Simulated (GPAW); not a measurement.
Runs of GPAW 26.7.0 on MgSe. It takes space group Fm-3m (No. 225, cubic). The conventional cell has a = 5.451 Å, b = 5.451 Å, c = 5.451 Å, α = 90.00°, β = 90.00°, γ = 90.00°. Around Se (site symmetry m-3m) lie 6 Mg at 2.73 Å. Around Mg (site symmetry m-3m) lie 6 Se at 2.73 Å. 

| level | gap on the mesh (eV) | pressure (GPa) | relaxed volume (Å³/atom) |
| --- | --- | --- | --- |
| PBEsol+D4 | 1.81 | 0.0 | 19.84 |
| PBEsol+D3(BJ)+ATM | (a) | 0.1 | 19.53 |
| PBEsol+D3 | 1.81 | 0.0 | (b) |
| PBEsol+D3(BJ) | 1.84 | 0.1 | 19.41 |
| PBEsol | 1.78 | 0.0 | - |

Alike in all rows: task relaxation of cell and atoms; potentials or basis PAW data sets generated in the run's folder for this functional, pw; no spin polarisation; cell relaxed; k mesh 8 × 8 × 8; cutoff (eV) 800; smearing fermi-dirac 0.05 eV.

Question: Fill in the values left out.

Answer: (a) 1.83; (b) 19.83.

Caveats: the real-space grid changes only in steps as the cell moves; the relaxation stopped at its first step, so nothing moved (some runs).

A k mesh can miss the band edges, and the runs leave out spin-orbit coupling on Se.

Runs at the PBE level aren't shown here.

Run times: 5 timed runs behind this (inputs of 2 atoms) needed 15 to 51 s of wall time each (median 31 s), on one thread of Intel Xeon 6975P-C (Granite Rapids). For example: PBEsol cell relaxation, 15 s; PBEsol+D4 cell relaxation, 51 s. Each time covers all that its run computed. The hosts were shared, so the times are rough.
